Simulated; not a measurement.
Runs of the program on RbBr. It takes space group Fm-3m (No. 225, cubic). Conventional cell: a = 6.854 Å, b = 6.854 Å, c = 6.854 Å, α = 90.00°, β = 90.00°, γ = 90.00°. Around Rb (site symmetry m-3m) lie 6 Br at 3.43 Å. Around Br (site symmetry m-3m) lie 6 Rb at 3.43 Å.

| task | level | potentials or basis | k mesh | cutoff (eV) | basis error allowed | gap on the mesh (eV) | pressure (GPa) | V0 of scaled cells (Å³/atom) | B0 (GPa) |
| --- | --- | --- | --- | --- | --- | --- | --- | --- | --- |
| equation of state | PBEsol | all-electron LAPW, scalar-relativistic | 7 × 7 × 7 | - | 0.001 eV/atom | - | - | 40.07 | 14 |
| single point | PBE | all-electron PAW datasets made for the crystal | 6 × 6 × 6 | 200 | - | 4.36 | 1.0 | - | - |
| equation of state | r2SCAN | all-electron LAPW, scalar-relativistic | 7 × 7 × 7 | - | 0.001 eV/atom | - | - | 41.52 | 14 |
| band structure | LDA | all-electron LAPW, scalar-relativistic | 7 × 7 × 7 | 119 | 0.001 eV/atom | (a) | -1.2 | - | - |
| band structure | r2SCAN | all-electron LAPW, scalar-relativistic | 7 × 7 × 7 | 119 | 0.001 eV/atom | 4.97 | 0.5 | - | - |
| single point | HSE06 | all-electron PAW datasets made for the crystal | 6 × 6 × 6 | 220 | - | (c) | 0.8 | - | - |
| single point | PBE0 | all-electron PAW datasets made for the crystal | 6 × 6 × 6 | 220 | - | (b) | 0.7 | - | - |
| band structure | PBEsol | all-electron LAPW, scalar-relativistic | 7 × 7 × 7 | 119 | 0.001 eV/atom | 4.21 | -0.1 | - | - |

Alike in all rows: no spin polarisation; cell as given; smearing fermi-dirac 0.05 eV.

Question: Estimate the missing entries.

Answer: (a) 3.95; (b) 6.24; (c) 5.52.

A k mesh can miss the band edges, and the runs leave out spin-orbit coupling on Br, Rb.

The runs don't all hold the same shells in valence.

Cost: 8 timed runs behind this (inputs of 2 atoms) took 2.7 to 94 s of wall time each (median 22 s), on one thread of Arm Neoverse V1. Among them: PBE single point, 2.7 s; LDA band structure, 6.9 s; r2SCAN band structure, 9.8 s; PBEsol equation of state, 35 s; PBE0 single point, 92 s; HSE06 single point, 94 s. Launch command of the longest: `dft run input.yaml --threads 1 --pin off --max-ram 3072MiB --backend cpu --events-out ev --progress --plain --runs-dir out`. This isn't a like-for-like benchmark. The hosts were shared, and the program was a development build.
